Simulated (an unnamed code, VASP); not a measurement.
# Ta2H in VASP and in the unnamed code

INCAR

```
PREC = Accurate
ENCUT = 520
EDIFF = 1E-7
ISMEAR = -1
SIGMA = 0.05
LREAL = F
LASPH = T
NELM = 100
ALGO = Normal
ISIF = 2
LWAVE = F
LCHARG = F
GGA = PE
NBANDS = 18
```

File KPOINTS:

```
Automatic mesh
0
Gamma
  10 10 6
```

Contents of POSCAR:

```
Ta2H
1.0
    1.7542388723     -2.4179802328      0.0000000000
    1.7542388723      2.4179802328      0.0000000000
    0.0000000000      0.0000000000      4.8518983664
Ta H
2 1
Direct
    0.5000000000      0.0000000000      0.7354302300
    0.0000000000      0.5000000000      0.2645697700
    0.0000000000      0.0000000000      0.0000000000
```

The input input.yaml:

```yaml
crystal:
  lattice:
    - [1.7542388723, -2.4179802328, 0.0]
    - [1.7542388723, 2.4179802328, 0.0]
    - [0.0, 0.0, 4.8518983664]
  atoms:
    - { symbol: Ta, position: [0.5, 0.0, 0.73543023] }
    - { symbol: Ta, position: [0.0, 0.5, 0.26456977] }
    - { symbol: H, position: [0.0, 0.0, 0.0] }
hamiltonian:
  xc: pbe
  pseudopotentials: { kind: paw }
kpoints:
  mp_grid: { grid: [10, 10, 6] }
scf:
  occupations: { method: fermi_dirac, width: 0.05 }
output:
  forces: true
  stress: true
  eigenvalues: true
  write_density: true
  write_potential: true
  elf: true
  volumetric_format: npy
```

Change from the starting cell: volume scaled by 1.06.

Alike in both runs: task single point; functional PBE; k mesh 10 × 10 × 6; occupations fermi-dirac, width 0.05 eV; no spin polarisation.

|  | VASP | unnamed code |
| --- | --- | --- |
| version | VASP 6.6.1 | unnamed code |
| potentials or method | VASP PAW PBE potentials, release 64 (Ta_pv, H) | unnamed-code PAW |
| plane-wave cutoff (eV) | 520 | 420 |
| valence electrons in the cell | 23 | 27 |

VASP gave:

- gap on the k mesh at the Fermi level (eV): none
- pressure (GPa): -8.8
- rms of the force components (eV/Å): 0.035

Which values does the unnamed code return?

gap on the k mesh at the Fermi level (eV): none; pressure (GPa): -8.8; rms of the force components (eV/Å): 0.027.

Atom by atom the forces differ by 0.008 eV/Å (rms over components). A gap of «none» marks a metal or a gap that the smearing closes. The two sets of potentials don't hold the same shells in valence.

Spin-orbit coupling is left out, which matters for the levels of Ta.

Cost of the runs:

- unnamed code: 4.6 s of wall time on 2 threads of an Intel Xeon at 2.7 GHz, started by `dft run input.yaml --threads 2 --pin off --max-ram 5120MiB --backend cpu --events-out ev --progress --plain --runs-dir out`.

Each time is that of a single run on a shared host, so it is rough. A time includes anything else that the run computed. The unnamed code was a development build.
